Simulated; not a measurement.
## CaCd: the change of pressure with volume per atom

Periodic Kohn-Sham DFT of a crystal at fixed atoms; pressure and stress are positive in compression; the energy is the free energy less that of spherical unpolarised free atoms; site moments are those in the method's own spheres, positive along +z. The results are calculated, by an electronic-structure code.

Cell of the first row (space group Pm-3m, No. 221):
```
CELL_PARAMETERS angstrom
3.75780 0.00000 0.00000
0.00000 3.75780 0.00000
0.00000 0.00000 3.75780
ATOMIC_POSITIONS crystal
Ca 0.00000 0.00000 0.00000
Cd 0.50000 0.50000 0.50000
```

Settings of every row: method frozen-core PAW; functional PBEsol; relativity scalar; k mesh 10x10x10; filling fermi-dirac; smearing width 0.05 eV; wave cutoff 420 eV; paw set soft_2.

Atom start moment: 0 on all atoms.

Limits: PAW files made with PBE; the cell comes from a prototype or a list of computed structures and needn't be the stable phase.

| row | volume per atom (Å³) | pressure (GPa) |
| --- | --- | --- |
| 1 | 26.532 | 0.374 |
| 2 | 27.084 | -0.37 |
| 3 | 27.637 | -1.033 |
| 4 | 28.19 | ? |
| 5 | 28.743 | -2.145 |

Question: what pressure should row 4 give?

Worked fit of pressure. Take u = (V_r/V)^(2/3) − 1 with V_r = 27.361 Å³ an atom, which is twice the finite (Eulerian) strain; such expansions in the strain, on which the Birch-Murnaghan equation of state is built, carry the rest volume and the bulk modulus. The shown rows have u = 0.02072, 0.00681, -0.00667, -0.03232. Least squares give pressure = −0.7118 + 49.247 × u + 151.74 × u² GPa; a straight line predicts inner rows, each left out in turn, worse (root mean square 0.067 against 0.0013 GPa). The rows lie off it by 0.000, -0.001, 0.001, 0.000. The pressure vanishes at u = 0.0139, or V = 26.8 Å³ an atom, and there the bulk modulus at fixed shape and fractions is B = −V dP/dV = (2/3)(1 + u) dP/du = 36.1 GPa. The withheld row has u = -0.0197, so the fit gives −0.7118 + 49.247 × (-0.0197) + 151.74 × (-0.0197)² = -1.623 GPa.

The calculation gave -1.621 GPa. The fit lies 0.002 GPa (0.079 % of the column's range) below it; its largest miss of a shown row is 0.001 GPa.

Cost: 5 timed runs behind this (inputs of 2 atoms) took 3.9 to 10 s of wall time each (median 3.9 s), on one thread (processor not recorded). The program was a development build.
